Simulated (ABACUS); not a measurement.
Set up this calculation in ABACUS 3.10.1, as an ASE script.

```yaml
Task: relaxation of cell and atoms
Functional: WC
Potentials_or_basis: SG15 ONCV 1.2 PBE
Cutoff: 898 eV
Density_cutoff: 3592 eV
Basis: plane waves
k_mesh: 7 × 7 × 7
Occupations: fermi-dirac, width 0.05 eV
Spin: no spin polarisation
Radial_cutoff_of_the_potentials_pseudo_rcut: 7 bohr
Max_steps_of_the_relaxation: 60
Force_threshold: 0.01 eV/Å
Optimiser: cg
Stress_threshold: 0.5 kbar
SCF_threshold_on_the_density: 1e-08
Max_SCF_steps: 100
Eigensolver: dav
Mixing: broyden
Mixing_share: 0.7
Symmetry_key: 1
Bands: 10
```

The structure of Zr lies in Zr.cif:

```cif
data_Zr
_cell_length_a 3.62000000
_cell_length_b 3.62000000
_cell_length_c 3.62000000
_cell_angle_alpha 90.00000000
_cell_angle_beta 90.00000000
_cell_angle_gamma 90.00000000
_space_group_name_H-M_alt 'Im-3m'
_space_group_name_Hall '-I 4 2 3'
_space_group_IT_number 229
loop_
_space_group_symop_operation_xyz
'x,y,z'
'-x,-y,-z'
'-y,x,z'
'y,-x,-z'
'-x,-y,z'
'x,y,-z'
'y,-x,z'
'-y,x,-z'
'x,-y,-z'
'-x,y,z'
'-y,-x,-z'
'y,x,z'
'-x,y,-z'
'x,-y,z'
'y,x,-z'
'-y,-x,z'
'z,x,y'
'-z,-x,-y'
'z,-y,x'
'-z,y,-x'
'z,-x,-y'
'-z,x,y'
'z,y,-x'
'-z,-y,x'
'-z,x,-y'
'z,-x,y'
'-z,-y,-x'
'z,y,x'
'-z,-x,y'
'z,x,-y'
'-z,y,x'
'z,-y,-x'
'y,z,x'
'-y,-z,-x'
'x,z,-y'
'-x,-z,y'
'-y,z,-x'
'y,-z,x'
'-x,z,y'
'x,-z,-y'
'-y,-z,x'
'y,z,-x'
'-x,-z,-y'
'x,z,y'
'y,-z,-x'
'-y,z,x'
'x,-z,y'
'-x,z,-y'
'x+1/2,y+1/2,z+1/2'
'-x+1/2,-y+1/2,-z+1/2'
'-y+1/2,x+1/2,z+1/2'
'y+1/2,-x+1/2,-z+1/2'
'-x+1/2,-y+1/2,z+1/2'
'x+1/2,y+1/2,-z+1/2'
'y+1/2,-x+1/2,z+1/2'
'-y+1/2,x+1/2,-z+1/2'
'x+1/2,-y+1/2,-z+1/2'
'-x+1/2,y+1/2,z+1/2'
'-y+1/2,-x+1/2,-z+1/2'
'y+1/2,x+1/2,z+1/2'
'-x+1/2,y+1/2,-z+1/2'
'x+1/2,-y+1/2,z+1/2'
'y+1/2,x+1/2,-z+1/2'
'-y+1/2,-x+1/2,z+1/2'
'z+1/2,x+1/2,y+1/2'
'-z+1/2,-x+1/2,-y+1/2'
'z+1/2,-y+1/2,x+1/2'
'-z+1/2,y+1/2,-x+1/2'
'z+1/2,-x+1/2,-y+1/2'
'-z+1/2,x+1/2,y+1/2'
'z+1/2,y+1/2,-x+1/2'
'-z+1/2,-y+1/2,x+1/2'
'-z+1/2,x+1/2,-y+1/2'
'z+1/2,-x+1/2,y+1/2'
'-z+1/2,-y+1/2,-x+1/2'
'z+1/2,y+1/2,x+1/2'
'-z+1/2,-x+1/2,y+1/2'
'z+1/2,x+1/2,-y+1/2'
'-z+1/2,y+1/2,x+1/2'
'z+1/2,-y+1/2,-x+1/2'
'y+1/2,z+1/2,x+1/2'
'-y+1/2,-z+1/2,-x+1/2'
'x+1/2,z+1/2,-y+1/2'
'-x+1/2,-z+1/2,y+1/2'
'-y+1/2,z+1/2,-x+1/2'
'y+1/2,-z+1/2,x+1/2'
'-x+1/2,z+1/2,y+1/2'
'x+1/2,-z+1/2,-y+1/2'
'-y+1/2,-z+1/2,x+1/2'
'y+1/2,z+1/2,-x+1/2'
'-x+1/2,-z+1/2,-y+1/2'
'x+1/2,z+1/2,y+1/2'
'y+1/2,-z+1/2,-x+1/2'
'-y+1/2,z+1/2,x+1/2'
'x+1/2,-z+1/2,y+1/2'
'-x+1/2,z+1/2,-y+1/2'
loop_
_atom_site_label
_atom_site_type_symbol
_atom_site_symmetry_multiplicity
_atom_site_Wyckoff_symbol
_atom_site_fract_x
_atom_site_fract_y
_atom_site_fract_z
_atom_site_occupancy
Zr1 Zr 2 a 0.0000000000 0.0000000000 0.0000000000 1
```

This isn't the form of Zr at room conditions, which is hcp.

These files were run (other wordings do the same):

run_abacus.py

```python
"""ABACUS run from a structure file: ASE reads it, the script writes STRU, KPT and INPUT."""
import re
import subprocess
import spglib
from ase import Atoms
from ase.io import read
from ase.units import Bohr

atoms = read("Zr.cif")
cell, frac, numbers = spglib.standardize_cell((atoms.cell[:], atoms.get_scaled_positions(), atoms.numbers), to_primitive=True, symprec=1e-4)
atoms = Atoms(numbers=numbers, cell=cell, scaled_positions=frac, pbc=True)  # the primitive cell
atoms = atoms[(-atoms.numbers).argsort(kind="stable")]  # ABACUS lists atoms element by element
pseudo = {'Zr': 'Zr_ONCV_PBE-1.2.upf'}
orbital = {}
magmoms = None
kmesh = [7, 7, 7]
params = {
    'suffix': 'Zr',
    'calculation': 'cell-relax',
    'basis_type': 'pw',
    'pseudo_dir': './',
    'symmetry': 1,
    'dft_functional': 'wc',
    'ecutwfc': 66,
    'pseudo_rcut': 7,
    'nspin': 1,
    'nbands': 10,
    'ks_solver': 'dav',
    'smearing_method': 'fd',
    'smearing_sigma': 0.00367493,
    'scf_thr': 1e-08,
    'scf_nmax': 100,
    'mixing_type': 'broyden',
    'mixing_beta': 0.7,
    'cal_force': 1,
    'cal_stress': 1,
    'relax_nmax': 60,
    'force_thr_ev': 0.01,
    'relax_method': 'cg',
    'out_stru': 1,
    'stress_thr': 0.5,
    'kpar': 4,
}

symbols = atoms.get_chemical_symbols()
elements = list(dict.fromkeys(symbols))
lines = ["ATOMIC_SPECIES"] + [f"{e} {atoms.get_masses()[symbols.index(e)]:.4f} {pseudo[e]}" for e in elements]
if orbital:
    lines += ["", "NUMERICAL_ORBITAL"] + [orbital[e] for e in elements]
lines += ["", "LATTICE_CONSTANT", f"{1 / Bohr:.10f}", "", "LATTICE_VECTORS"]
lines += [" ".join(f"{x:.10f}" for x in v) for v in atoms.cell]
lines += ["", "ATOMIC_POSITIONS", "Direct"]
for e in elements:
    lines += ["", e, "0.0", str(symbols.count(e))]
    for i, p in enumerate(atoms.get_scaled_positions(wrap=False)):
        if symbols[i] == e:
            mag = "" if magmoms is None else " mag " + " ".join(str(x) for x in (magmoms[i] if isinstance(magmoms[i], list) else [magmoms[i]]))
            lines.append(" ".join(f"{x:.10f}" for x in p) + " 1 1 1" + mag)
open("STRU", "w").write("\n".join(lines) + "\n")
open("KPT", "w").write("K_POINTS\n0\nGamma\n%d %d %d 0 0 0\n" % tuple(kmesh))
open("INPUT", "w").write("INPUT_PARAMETERS\n" + "".join(f"{k:<20s}{v}\n" for k, v in params.items()))

done = subprocess.run(['mpirun', '-np', '4', 'abacus'])
if done.returncode:
    raise SystemExit(done.returncode)
log = open("OUT.Zr/running_cell-relax.log").read()
print("final energy (eV):", re.findall(r"FINAL_ETOT_IS (\S+)", log))
```

Potentials or basis: SG15 ONCV 1.2 PBE, plane waves.

Command:

```console
$ OMP_NUM_THREADS=1 python run_abacus.py > log
```

Results of the run:

| Property | Result |
| --- | --- |
| Relaxed volume | 21.97 Å³/atom |
| Relaxed cell | a = 3.056 Å, b = 3.056 Å, c = 3.056 Å, α = 109.47°, β = 109.47°, γ = 109.47° |
| Space group after relaxing (to 0.05 Å) | Im-3m (No. 229) |
| Energy gained by relaxing | 30.6 meV/atom |
| Ionic steps | 3 |
| Pressure after relaxing | 0.0 GPa |
| Band gap on the k mesh | none (metal or under the smearing width) |

Caveat: the potentials were made for another functional, which shifts forces and pressure.

Wall time 4 s on 4 MPI ranks on Intel(R) Xeon(R) Platinum 8375C CPU @ 2.90GHz (Ice Lake), with other jobs on the host, peak memory 0.36 GiB a rank.
